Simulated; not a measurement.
# Na$_{2}$Te: how the free axis answers a strain

Na$_{2}$Te, Fm-3m, a = 7.246 Å. The structure is a COD entry; whether it is the stable form wasn't checked. The program: PBEsol, PAW, 420 eV, Γ-centred 6×6×4 mesh on 6 atoms, Gaussian smearing 0.02 eV; no spin polarisation. Series: biaxial strain in the a-b plane, c and atoms relaxed; x is the strain in per cent. The axes a, b, c are those of the computed cell (5.123, 5.123, 7.246 Å), along [1 1 0], [-1 1 0], [0 0 1] of the cell named above. y is the change of c in per cent of 7.246 Å.

| x (%) | y (%) |
| --- | --- |
| -4.5 | ? |
| -3.0 | 2.43 |
| -1.5 | 1.21 |
| 0.0 | 0.00 |
| 1.5 | -1.09 |
| 3.0 | -2.15 |
| 4.5 | -3.13 |

Q: Fit y = c1 x + c2 x² to the other rows, say what c1 measures, and predict the missing y.

A: Least squares on the rows shown. y = −0.7649 x + 0.01565 x². With no stress along c, c1 = −2C12/C11 = -0.765. At x = -4.5 the fit asked for gives 3.76 %. The run gave 3.70 %, so the fit is 0.06 % too high, 0.88 % of the span of the series, against an rms of 0.02 % on the fitted rows. The row lies outside the fitted range. With a term in x³ added, a fit to the same known rows predicts 3.77 %, further off still.

Cost: 14 of the runs behind this (inputs of 6 atoms) took 13 to 57 s of wall time each (median 28 s), on one thread of Arm Neoverse V1 or Intel Xeon Platinum 8375C (Ice Lake). The hosts were shared with other jobs. The program was a development build.
